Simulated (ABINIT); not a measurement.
Crystal: ZrO2.

```
Zr O
1.0
     0.00000    2.54507    2.54507
     2.54507    0.00000    2.54507
     2.54507    2.54507    0.00000
Zr O
1 2
Direct
  0.00000 0.00000 0.00000
  0.75000 0.75000 0.75000
  0.25000 0.25000 0.25000
```

Measurements of this composition are mostly on another form, of space group No. 14.

Base run:

| Quantity | Value |
| --- | --- |
| Program | ABINIT 10.8.3 (patched build) |
| Functional | PW91 |
| Potentials or basis | JTH PAW PBE v2.0 |
| Cutoff | 626 eV |
| k mesh | 9 × 9 × 9 |
| Occupations | fermi-dirac, width 0.05 eV |
| Spin | no spin polarisation |

Its results: band gap on the k mesh 3.41 eV, indirect (least direct gap 3.89 eV); pressure 2.4 GPa.

Question: The run is repeated on the same cell with these changes: functional from PW91 to PBE. What comes out?

Answer: Band gap on the k mesh 3.40 eV, indirect (least direct gap 3.89 eV); pressure 3.1 GPa.

Caveats: the PAW data sets were made with another functional, which shifts forces and pressure a little (some runs).

A k mesh can miss the band edges.

Wall times with 3 atoms in the input: PBE band structure, 60 s; PW91 band structure, 66 s. They ran on one thread of Arm Neoverse V2. Launch command: `abinit run.abi > log 2>&1`. Each time covers all that its run computed. The hosts were shared with other jobs.
